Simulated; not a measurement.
# SiRu: the effect of functional

SiRu:

```
CELL_PARAMETERS angstrom
2.91612 0.00000 0.00000
0.00000 2.91612 0.00000
0.00000 0.00000 2.91612
ATOMIC_POSITIONS crystal
Ru 0.00000 0.00000 0.00000
Si 0.50000 0.50000 0.50000
```

The cell comes from a database or a generator and needn't be the stable form of this composition.

Alike in all runs:

| Property | Result |
| --- | --- |
| Program | unnamed code |
| Task | single point |
| Potentials or basis | all-electron PAW datasets made for the crystal |
| k mesh | 6 × 6 × 6 |
| Occupations | fermi-dirac, width 0.05 eV |
| Spin | no spin polarisation |

| functional | cutoff | pressure (GPa) |
| --- | --- | --- |
| PBEsol | 280 eV (chosen from the basis error) | ? |
| HSE06 | 290 eV (chosen from the basis error) | -3.5 |
| PBE0 | 290 eV (chosen from the basis error) | -3.6 |

**Question.** What does the run with functional PBEsol give?

**Answer.** Pressure -1.2 GPa.

Caveats: the k mesh is thin for a metal, which can move the energy by tens of meV per atom.

The runs don't all hold the same shells in valence.

Wall-clock times with 2 atoms in the input: PBEsol single point, 5.8 s; HSE06 single point, 4.5 min; PBE0 single point, 4.5 min. They ran on 2 threads of Intel Xeon at 2.5 GHz (Skylake/Cascade Lake). Each time covers all that its run computed. The hosts were shared, and the program was a development build.
